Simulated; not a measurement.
Take a crystal in which Ag has been replaced by Nb on all its sites, with the cell rescaled by a rough guess (in some cases also distorted within its space group) and nothing relaxed:

```yaml
crystal:
  lattice:
    - [4.42691, 0.00000, 0.00000]
    - [0.00000, 4.42691, 0.00000]
    - [0.00000, 0.00000, 4.11600]
  atoms:
    - { symbol: Ti, position: [0.00000, 0.50000, 0.50000] }
    - { symbol: Ti, position: [0.50000, 0.00000, 0.50000] }
    - { symbol: Ti, position: [0.50000, 0.50000, 0.00000] }
    - { symbol: Nb, position: [0.00000, 0.00000, 0.00000] }
```

These are results of an electronic-structure code, DFT PBE, scalar-relativistic, plane waves, PAW, not measurements.

Plane waves to 420 eV, a k mesh through Γ of 10×10×10 on the computed 4-atom cell and Gaussian smearing (0.10 eV); no spin polarisation.

Will this cell want to expand or contract, and how hard?

The pressure is -13.0 GPa (positive in compression), so the cell would contract.

Is it a metal on this mesh?

Yes, a band crosses the Fermi level.

What is its energy against the elements in their standard states?

+0.202 eV/atom at this unrelaxed geometry, with the elements in the same functional.

Cost: 3 timed runs behind this took 4.8 to 19 s of wall time each, on 1 to 4 threads (processor not recorded). Of these: PBE single point, 19 s on one thread. Launch command of the longest: `dft run input.yaml --threads 1 --pin off --max-ram 1331MiB --backend cpu --events-out ev --progress --plain --runs-dir out`. The program was a development build.
